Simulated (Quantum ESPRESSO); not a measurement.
The system is LuBi.

```
CELL_PARAMETERS angstrom
0.00000 3.10197 3.10197
3.10197 0.00000 3.10197
3.10197 3.10197 0.00000
ATOMIC_POSITIONS crystal
Bi 0.00000 0.00000 0.00000
Lu 0.50000 0.50000 0.50000
```

The cell comes from a database or a generator and needn't be the stable form of this composition.

- Program: Quantum ESPRESSO 7.5
- Task: single point
- Functional: PBEsol
- Potentials or basis: PseudoDojo 0.4.1 SR PBEsol standard
- Cutoff: 1361 eV
- Density cutoff: 5442 eV
- k mesh: 8 × 8 × 8
- Occupations: fermi-dirac, width 0.05 eV
- Spin: no spin polarisation

On this cell: largest force zero by symmetry; band gap on the k mesh none (metal or under the smearing width).

The same run follows on a disturbed copy (atoms moved at random, drawn with an rms of 0.05 Å):

```
CELL_PARAMETERS angstrom
0.00000 3.10197 3.10197
3.10197 0.00000 3.10197
3.10197 3.10197 0.00000
ATOMIC_POSITIONS crystal
Bi 0.01135 0.99425 0.99704
Lu 0.50990 0.50684 0.49085
```

Problem. What changes?

Solution. The energy (extrapolated to zero smearing) moves by +2.3 meV/atom; largest force 0.200 eV/Å; band gap on the k mesh none (metal or under the smearing width).

Forces on the atoms (eV/Å):
```
Bi   0.085 -0.102  0.149
Lu  -0.085  0.102 -0.149
```

Caveats: spin-orbit coupling is left out, which moves the levels of the heavy elements.

Time and hardware: of two timed runs behind this (PBEsol single point; inputs of 2 atoms), the shorter took 58 s of wall time and the longer 8.2 min, on 2 MPI ranks of Arm Neoverse V2. Launch command of the longer: `OMP_NUM_THREADS=1 mpirun -n 2 pw.x -nk 2 -in pw.in > pw.out`. The hosts were shared, so the times are rough.
